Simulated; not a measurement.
Crystal: ZnGeAs2.

```
As Ge Zn
1.0
    -2.83500    2.83500    5.57500
     2.83500   -2.83500    5.57500
     2.83500    2.83500   -5.57500
As Ge Zn
4 2 2
Direct
  0.13900 0.62500 0.01400
  0.87500 0.86100 0.48600
  0.61100 0.12500 0.98600
  0.37500 0.38900 0.51400
  0.25000 0.75000 0.50000
  0.50000 0.50000 0.00000
  0.75000 0.25000 0.50000
  0.00000 0.00000 0.00000
```

| Item | Value |
| --- | --- |
| Program | unnamed code |
| Task | relaxation of cell and atoms |
| Functional | LDA |
| Potentials or basis | built-in PAW |
| Cutoff | 420 eV (not typed: the program's choice for these potentials) |
| k mesh | 7 × 7 × 7 |
| Occupations | fermi-dirac, width 0.05 eV |
| Spin | no spin polarisation |

At the start: volume 22.40 Å³/atom.

Q: Where does the relaxation end?

A: It ends after 5 steps and the volume is 21.69 Å³/atom (-3.2 %); space group I-42d (No. 122, to 0.05 Å).

Step by step:
```tsv
step	energy change (eV)	largest force (eV/Å)	volume (Å³)
1	0.0000	0.8807	179.23
2	-0.1883	0.1538	174.61
3	-0.1988	0.0056	173.31
4	-0.1988	0.0011	173.55
5	-0.1976	0.0012	173.55
```

Final structure:
```cif
data_structure
_symmetry_space_group_name_H-M 'P 1'
_symmetry_Int_Tables_number 1
_cell_length_a 6.8098
_cell_length_b 6.8098
_cell_length_c 6.8098
_cell_angle_alpha 131.480
_cell_angle_beta 131.480
_cell_angle_gamma 71.052
_cell_volume 173.55
loop_
_atom_site_label
_atom_site_type_symbol
_atom_site_fract_x
_atom_site_fract_y
_atom_site_fract_z
_atom_site_occupancy
As1 As 0.12247 0.62500 0.99747 1
As2 As 0.87500 0.87753 0.50253 1
As3 As 0.62753 0.12500 0.00253 1
As4 As 0.37500 0.37247 0.49747 1
Ge1 Ge 0.25000 0.75000 0.50000 1
Ge2 Ge 0.50000 0.50000 0.00000 1
Zn1 Zn 0.75000 0.25000 0.50000 1
Zn2 Zn 0.00000 0.00000 0.00000 1
```

Caveat: the plane-wave basis is chosen anew once the cell has moved, so the energies of steps on either side of that aren't comparable; the PAW data sets come from PBE, with cores solved anew for the run's functional, which leaves a small shift of forces and pressure.

Cost: the LDA cell relaxation behind this (8 atoms in its input) took 70 s on 4 threads of Intel Xeon Platinum 8259CL (Skylake/Cascade Lake), with a peak memory of 0.89 GiB. Launch command: `dft run input.yaml --threads 4 --pin off --max-ram 11264MiB --backend cpu --events-out ev --progress --plain --runs-dir out`. The host was shared, so the time is rough. The program was a development build.
